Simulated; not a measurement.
NbRh3, DFT, LDA, all-electron PAW with datasets made for the crystal, scalar-relativistic, run on 1 thread of Intel(R) Xeon(R) 6975P-C (Granite Rapids) on a shared host.

The geometry is COD entry 1539040, unchecked; take it as a test cell. The listed cell was then made from it by scaling, straining or moving an atom.

Command: `dft run input.yaml --threads 1 --pin off --max-ram 4096MiB --backend cpu --events-out ev --progress --plain --runs-dir out`

```yaml
crystal:
  lattice:
    - [3.857, -0.03857, -0.03857]
    - [-0.03857, 3.857, -0.03857]
    - [-0.03857, -0.03857, 3.857]
  atoms:
    - { symbol: Nb, position: [0.0, 0.0, 0.0] }
    - { symbol: Rh, position: [0.0, 0.5, 0.5] }
    - { symbol: Rh, position: [0.5, 0.0, 0.5] }
    - { symbol: Rh, position: [0.5, 0.5, 0.0] }
kpoints:
  mp_grid: { grid: [9, 9, 9] }
scf:
  occupations: { method: fermi_dirac, width: 0.05 }
hamiltonian:
  xc: lda
  pseudopotentials: { kind: all_electron, datasets: crystal }
output:
  forces: true
  stress: true
  eigenvalues: true
  efg: { contact_densities: true }
```

Task: How large is the problem that the program sets up?

Result: 85 irreducible k-points, 617 plane waves at Γ, 41 bands.

Task: Estimate the wall time and the peak memory.

Result: 30 s of wall time for 11 SCF iterations, with a peak of 1.1 GiB. Times on shared machines scatter by tens of per cent.

Task: And the same cell and mesh by PAW with the default files, asked for forces, stress, eigenvalues, efg, on the same hardware?

Result: 4.7 s, peak memory 0.52 GiB.
